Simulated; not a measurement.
# SbAs: from pressures at one cell to lattice constants

```
Sb As
1.0
     2.01275    1.16206    3.61233
    -2.01275    1.16206    3.61233
     0.00000   -2.32412    3.61233
Sb As
1 1
Direct
  0.50000 0.50000 0.50000
  0.00000 0.00000 0.00000
```

The conventional cell has a = 4.025 Å, b = 4.025 Å, c = 10.837 Å, α = 90.00°, β = 90.00°, γ = 120.00°. Sb (atom 1) has 6 As at 2.94 Å as nearest neighbours. As (atom 2) has 6 Sb at 2.94 Å as nearest neighbours.

The geometry is COD entry 9001315, unchecked; take it as a test cell.

No spin–orbit coupling, which matters for the heavy atoms here.

All-electron LAPW, scalar-relativistic.

The runs use a Γ-centred 10×10×10 k mesh, Fermi–Dirac smearing of 0.05 eV, basis error target 0.5 meV/atom, no spin polarisation.

With PBE, a Birch–Murnaghan fit over five volumes gives V0 = 24.92 Å³/atom, B0 = 66.2 GPa and B0′ = 4.45. At the listed cell (25.35 Å³/atom) the functionals give these pressures:

```csv
functional,P (GPa)
PBE,-1.09
LDA,-5.33
PBEsol,-4.08
r²SCAN,-2.63
```

Problem. Taking the stiffness at this cell, B = B0 + B0′P = 61.3 GPa, to hold for all functionals, estimate each one's zero-pressure volume for this shape.

Solution. Murnaghan's form from the cell, V0 = V (1 − B0′P/B)^(−1/B0′), gives LDA 23.55, PBEsol 23.91, r²SCAN 24.37 Å³/atom, against 24.92 for PBE; in length, LDA -1.9 %, PBEsol -1.4 %, r²SCAN -0.7 % from PBE. Each functional's own stiffness differs, by 20 to 30 % at times, and the shifts of volume are uncertain by as much.

Problem. A second PBEsol run at V/V(cell) = 0.96 gives -1.55 GPa. Use both PBEsol points to improve its estimate.

Solution. The mean modulus over that step is −ΔP/Δln V = 62 GPa. A Murnaghan curve with the same B0′ through both points has B0 = 75 GPa and V0 = 23.81 Å³/atom, which replaces the first estimate of 23.91.

Timing: 9 timed runs behind this (inputs of 2 atoms) took 18 to 70 s of wall time each (median 48 s), on one thread (processor not recorded). The program was a development build.
